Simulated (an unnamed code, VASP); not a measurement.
# LuH2: VASP beside the unnamed code

```
Lu H
1.0
     0.00000    2.52735    2.52735
     2.52735    0.00000    2.52735
     2.52735    2.52735    0.00000
Lu H
1 2
Cartesian
  0.0000 0.0000 0.0000
  1.2637 1.2637 1.2637
  3.7910 3.7910 3.7910
```

Alike in both runs: functional revPBE; k mesh 6 × 6 × 6; occupations fermi-dirac, width 0.15 eV; no spin polarisation.

The unnamed code relaxed the structure, and its values are those at the end. VASP's run is a single point on that final structure, the one shown.

|  | VASP | unnamed code |
| --- | --- | --- |
| version | VASP 6.6.1 | unnamed code |
| potentials or method | VASP PAW PBE potentials, release 64 (Lu, H) | plane waves, PAW |
| plane-wave cutoff (eV) | 520 | 476 |
| valence electrons in the cell | 27 | 27 |

```tsv
	VASP	unnamed code	unnamed code less VASP
gap on the k mesh at the Fermi level (eV)	none	none	-
pressure (GPa)	0.2	0.0	-0.26
```

A gap of «none» marks a metal or a gap that the smearing closes. The unnamed code warned: «stress_scf_threshold_loose».

Caveats: the PAW data sets were made with another functional, which shifts forces and pressure a little (VASP). The runs have no spin-orbit coupling, so splittings on Lu are missing.
